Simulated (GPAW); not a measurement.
Wanted: a Python script for a GPAW 26.7.0 run.

```yaml
Task: single point
Functional: PBE
Potentials_or_basis: GPAW PAW data sets (gpaw-data 1.2.1)
Cutoff: 800 eV
Basis: pw
k_mesh: 8 × 8 × 8
Occupations: fermi-dirac, width 0.05 eV
Spin: collinear spin, ferromagnetic start
Starting_moments: "[2.0, 0.0] μB"
Maxiter: 150
```

The structure of TmSb lies in TmSb.cif:

```cif
data_TmSb
_cell_length_a 4.31716974
_cell_length_b 4.31716974
_cell_length_c 4.31716974
_cell_angle_alpha 60.00000000
_cell_angle_beta 60.00000000
_cell_angle_gamma 60.00000000
_space_group_name_H-M_alt 'P1'
_space_group_name_Hall 'P 1'
_space_group_IT_number 1
loop_
_space_group_symop_operation_xyz
'x,y,z'
loop_
_atom_site_label
_atom_site_type_symbol
_atom_site_symmetry_multiplicity
_atom_site_Wyckoff_symbol
_atom_site_fract_x
_atom_site_fract_y
_atom_site_fract_z
_atom_site_occupancy
Tm1 Tm 1 a 0.5000000000 0.5000000000 0.5000000000 1
Sb1 Sb 1 a 0.0000000000 0.0000000000 0.0000000000 1
```

The input as run:

run.py

```python
from ase.io import read
from gpaw import PW
from gpaw.dft import DFT

atoms = read('TmSb.cif')
atoms.set_initial_magnetic_moments([2.0, 0.0])

dft = DFT(atoms,
          mode=PW(800),
          xc='PBE',
          kpts={'size': (8, 8, 8), 'gamma': True},
          occupations={'name': 'fermi-dirac', 'width': 0.05},
          nbands=34,
          convergence={'density': 1e-05, 'energy': 1e-05},
          maxiter=150,
          txt='gpaw.txt')
print(f'Energy: {dft.calculate_energy():.6f} eV')
print('Forces (eV/A):')
print(dft.calculate_forces().round(4))
print('Stress (eV/A^3):', dft.calculate_stress().round(6))
print('Moments:', dft.magmoms()[1].round(3))
dft.write_gpw_file('gs.gpw')
```

Potentials or basis: GPAW PAW data sets (gpaw-data 1.2.1), pw.

Command:

```bash
$ OMP_NUM_THREADS=1 python run.py
```

It gave:

* Pressure: 3.7 GPa
* Band gap on the k mesh: none (metal or under the smearing width)
* Net moment: 1.47 μB per cell
* Site moments: Tm +1.40; Sb +0.02 μB

Caveat: one-centre terms of the f shell are cut off; the magnetic or orbital state may not be the lowest; spin-orbit coupling is left out, which moves the levels of the heavy elements; without U or exact exchange the f levels are misplaced, which can close gaps and shift moments and volumes.

Wall time 4 min on 1 thread of Arm Neoverse V2, on a shared host, peak memory 0.33 GiB.
